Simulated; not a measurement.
# How far is PAW off for LiHg?

```
Li Hg
1.0
     3.28700    0.00000    0.00000
     0.00000    3.28700    0.00000
     0.00000    0.00000    3.28700
Li Hg
1 1
Direct
  0.00000 0.00000 0.00000
  0.50000 0.50000 0.50000
```

Atoms are numbered in the order listed.

The cell is COD entry 9008816, as deposited and not checked against the literature; nothing was relaxed.

Spin–orbit coupling is left out, though it moves levels of the heavy atoms by tenths of an eV or more.

Methods: DFT, PBE, PAW with the program's default frozen-core files, scalar-relativistic; DFT, PBE, all-electron LAPW, scalar-relativistic.

For PAW: a Γ-centred 12×12×12 k mesh, Fermi–Dirac smearing of 0.05 eV, cutoff 420 eV, no spin polarisation. LAPW targets a basis error of 0.25 meV/atom. The runs share mesh, smearing and spin set-up. Plane-wave (PAW) pressures include the program's estimate of the Pulay term.

Stress and pressure are positive in compression.

Levels count from the Fermi level.

PAW results:

```tsv
quantity	PAW
pressure (GPa)	1.69
highest filled level at M (eV)	-1.088
lowest empty level at M (eV)	5.332
highest filled level at R (eV)	-6.316
lowest empty level at R (eV)	1.077
```

What does LAPW (all electrons) give for the same quantities?


```
                      quantity    LAPW
                pressure (GPa)    1.67
highest filled level at M (eV)  -1.088
  lowest empty level at M (eV)   5.331
highest filled level at R (eV)  -6.315
  lowest empty level at R (eV)   1.077
```

Run times: of two timed runs behind this (inputs of 2 atoms), the shorter took 12 s of wall time and the longer 14 s, on one thread of AMD EPYC 9R14 (Zen 4). Launch command: `dft run input.yaml --threads 1 --pin off --max-ram 2048MiB --backend cpu --events-out ev --progress --plain --runs-dir out`. The hosts were shared, and the program was a development build.
